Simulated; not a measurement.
## BePd (Pm-3m) under several functionals

Plane-wave DFT with scalar-relativistic PAW potentials. The same structure was relaxed (cell and atoms, symmetry kept) in separate runs at each level. No spin polarisation.

**Question.** How do the levels LDA, PBE, PBE+D3(BJ), PBEsol, r2SCAN compare?

**Answer.**
```csv
level,cutoff (eV),k mesh,V (Å³/atom),a (Å),B0 (GPa)
LDA,420,14×14×14,10.656,2.773,–
PBE+D3(BJ),420,14×14×14,10.844,2.789,–
PBEsol,420,14×14×14,10.948,2.798,–
r2SCAN,500,14×14×14,11.118,2.812,185
PBE,420,14×14×14,11.318,2.829,173
```

The usual order of volumes, LDA < PBEsol < PBE, holds here (10.656, 10.948, 11.318 Å³/atom). As a rule LDA overbinds; PBEsol, built on the gradient expansion of slowly varying densities, lies between LDA and PBE; PBE's stronger gradient term for exchange weakens bonds. Adding D3 to PBE changes the volume by -4.2 %; the term is attractive, so it pulls cells in. In metals the pairwise form ignores screening by the conduction electrons and often pulls in too far. r2SCAN lies 1.8 % under PBE in volume. B0 goes from 185.2 to 173.4 GPa as the volume grows by 1.8 %; on one curve with B' = 4.6 the volume alone, B ∝ V^(−B'), would give 170.7 GPa, and the rest of the difference is the functional's own stiffness.

Cost: 16 of the runs behind this (inputs of 2 atoms) needed 1.9 to 16 s of wall time each (median 5.2 s), on one thread of Arm Neoverse V1 or Arm Neoverse V2 (where recorded). Of these: PBE single point (7 runs), 1.9 to 2.8 s each; r2SCAN cell relaxation, 16 s. The times give a sense of scale, and aren't a controlled comparison. Some hosts were shared with other jobs. The program was a development build.
